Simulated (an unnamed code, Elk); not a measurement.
# Mo (Im-3m): two all-electron programs compared

```yaml
crystal:
  lattice:
    - [-1.57342, 1.57342, 1.57342]
    - [1.57342, -1.57342, 1.57342]
    - [1.57342, 1.57342, -1.57342]
  atoms:
    - { symbol: Mo, position: [0.00000, 0.00000, 0.00000] }
```

Cell and positions are as listed in the database, not relaxed. Both programs use PBEsol, scalar-relativistic bands, a 12×12×12 mesh for the density and a 20×20×20 mesh for the levels. Elk 11.2.3 with local patches: APW+lo, RKmax 7.5, extra and conduction local orbitals on the fine mesh. The unnamed code: LAPW with a basis error target of 1 meV/atom.

Problem. How do the interband spectra along x compare, as means of ε₂ over windows of 3 eV (independent particles; Gaussian lines of σ = 0.15 eV in the unnamed code, Lorentzian lines of half width 0.19 eV in Elk)?

Solution. 

```json
{"window (eV)": "3 to 6", "Elk": "19.08", "unnamed code": "20.00", "unnamed code/Elk": "1.05"}
{"window (eV)": "6 to 9", "Elk": "3.52", "unnamed code": "3.09", "unnamed code/Elk": "0.88"}
{"window (eV)": "9 to 12", "Elk": "1.53", "unnamed code": "1.36", "unnamed code/Elk": "0.89"}
{"window (eV)": "12 to 15", "Elk": "2.45", "unnamed code": "2.47", "unnamed code/Elk": "1.01"}
{"window (eV)": "15 to 18", "Elk": "2.82", "unnamed code": "2.96", "unnamed code/Elk": "1.05"}
{"window (eV)": "18 to 21", "Elk": "1.13", "unnamed code": "1.08", "unnamed code/Elk": "0.95"}
{"window (eV)": "21 to 24", "Elk": "0.61", "unnamed code": "0.59", "unnamed code/Elk": "0.97"}
{"window (eV)": "24 to 27", "Elk": "0.38", "unnamed code": "0.37", "unnamed code/Elk": "0.97"}
```

Lorentzian tails move some weight between windows, most of all next to a gap or a strong peak.

Problem. And the Drude plasma energy along x?

Solution. Elk's sum at the mesh points (smearing 0.19 eV) gives 8.56 eV, the unnamed code's at the mesh points (smearing 0.027 eV) 8.82 eV, and a sum over the unnamed code's slopes with each state quadratic over its cell 8.91 eV. Sums at mesh points hang on mesh and smearing, so their spread is mostly sampling and not basis.

Keep in mind: these sums move with the mesh, by several per cent and more for small sheets.

Wall times: PBEsol band structure in the unnamed code, 61 s on one thread of Intel Xeon Platinum 8488C (Sapphire Rapids). Each time covers all that its run computed. The hosts were shared, so the times are rough. The unnamed code was a development build.
